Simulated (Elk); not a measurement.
An Elk run on SnAs with settings drawn from a wide range, so not all are converged; totals and levels move with the basis, and no second program has checked them. Theory: Elk 11.2.3 with local patches, DFT, LDA (Perdew-Zunger), all-electron APW+lo, Dirac cores, scalar-relativistic bands. Elk's input is in atomic units.

Command: `OMP_NUM_THREADS=1 elk` The run took about 23 s on 1 thread of a shared machine.

```
tasks
  0
  110
  115
  33
  43
  53

xctype
  2

rgkmax
  7

gmaxvr
  16

lmaxapw
  10

lmaxo
  8

lmaxi
  2

nrmtscf
  1

nempty
  6

epspot
  1e-05

epsengy
  1e-05

maxscl
  100

swidth
  0.008

stype
  3

lradstp
  4

mixtype
  3

hmaxvr
  4

tforce
  .true.

sppath
  './'

avec
  0.00000000000 5.40001050367 5.40001050367
  5.40001050367 0.00000000000 5.40001050367
  5.40001050367 5.40001050367 0.00000000000

atoms
  2
  'Sn.in'
  1
  0.500000000000 0.500000000000 0.500000000000   0.000 0.000 0.000
  'As.in'
  1
  0.000000000000 0.000000000000 0.000000000000   0.000 0.000 0.000

ngridk
  5 5 5

plot3d
  0 0 0
  1 0 0
  0 1 0
  0 0 1
  21 21 21
```

Muffin-tin radii in the species files: Sn 2.47, As 2.28 bohr.

Structure from Materials Project entry mp-2182 (possibly hypothetical), not relaxed further. The listed cell was then made from it by scaling, straining or moving an atom.

No spin–orbit coupling, which matters for the heavy atoms here.

**Question.** What does the run give?

**Answer.** It converged; total energy -8431.8321 Ha, charge error 0.0008 e; sphere charges Sn1 47.80, As2 31.13 e; gap none; Sn1 core levels 1s 28957.1, 2s 4367.4, 2p1/2 4081.5, 2p3/2 3851.2, 3s 838.6, 3p1/2 722.2, 3p3/2 680.2, 3d3/2 473.8, 3d5/2 465.1, 4s 128.9 eV below the Fermi level; 17 SCF iterations.
